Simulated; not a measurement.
## Co3Sn2S2: the effect of Hubbard term

Crystal: Co3Sn2S2.

```xyz
7
Lattice="2.6787 1.5465 4.3758 -2.6787 1.5465 4.3758 0.0000 -3.0931 4.3758" Properties=species:S:1:pos:R:3 pbc="T T T"
Sn    0.0000    0.0000    0.0000
Sn    0.0000    0.0000    6.5637
Co   -1.3393    0.7733    2.1879
Co    1.3393    0.7733    2.1879
Co    0.0000   -1.5465    2.1879
S     0.0000    0.0000    9.4123
S     0.0000    0.0000    3.7151
```

Alike in all runs:

| Property | Result |
| --- | --- |
| Program | unnamed code |
| Task | projected density of states |
| Functional | PBEsol |
| Potentials or basis | built-in PAW |
| Cutoff | 420 eV (not typed: the program's choice for these potentials) |
| k mesh | 6 × 6 × 6 |
| Occupations | fermi-dirac, width 0.05 eV |
| Spin | collinear spin, ferromagnetic start |
| Starting moments | [0.0, 0.0, 2.0, 2.0, 2.0, 0.0, 0.0] μB |
| Hubbard projectors | ortho-atomic (the default) |
| Double counting | fll (the default) |

| Hubbard term | pressure (GPa) | moment (μB) | largest force (eV/Å) |
| --- | --- | --- | --- |
| none | -5.4 | 0.93 | 0.75 |
| Co d U = 1 eV | -5.6 | 1.00 | 0.77 |
| Co d U = 2 eV | ? | ? | ? |
| Co d U = 5 eV | 5.5 | 3.02 | 0.86 |
| Co d U = 6 eV | 8.1 | 3.08 | 1.29 |

Problem. What does the run with Hubbard term Co d U = 2 eV give?

Solution. Pressure -5.5 GPa; moment 1.00 μB; largest force 0.76 eV/Å.

Worked out: A parabola through the other rows of the pressure, of slope 1.85 GPa per eV there, gives -3.3 GPa, against the run's -5.5. A parabola through the other rows of the moment, of slope 0.405 μB per eV there, gives 1.61 μB, against the run's 1.00. The largest force follows no smooth curve through the other rows.

Caveats: the PAW data sets come from PBE, with cores solved anew for the run's functional, which leaves a small shift of forces and pressure; the density of states is complete only up to the lowest level of the last band computed; the magnetic or orbital state may not be the lowest (some runs); forces of over 1 eV/Å show positions far from the minimum, so gaps and moduli don't describe the material at rest (some runs).

Run times: 5 timed runs behind this (inputs of 7 atoms) needed 29 s to 3.9 min of wall time each (median 2.2 min), on 4 threads of Arm Neoverse V1. Launch command: `dft run input.yaml --threads 4 --pin off --max-ram 11264MiB --backend cpu --events-out ev --progress --plain --runs-dir out`. The hosts were shared with other jobs. The program was a development build.
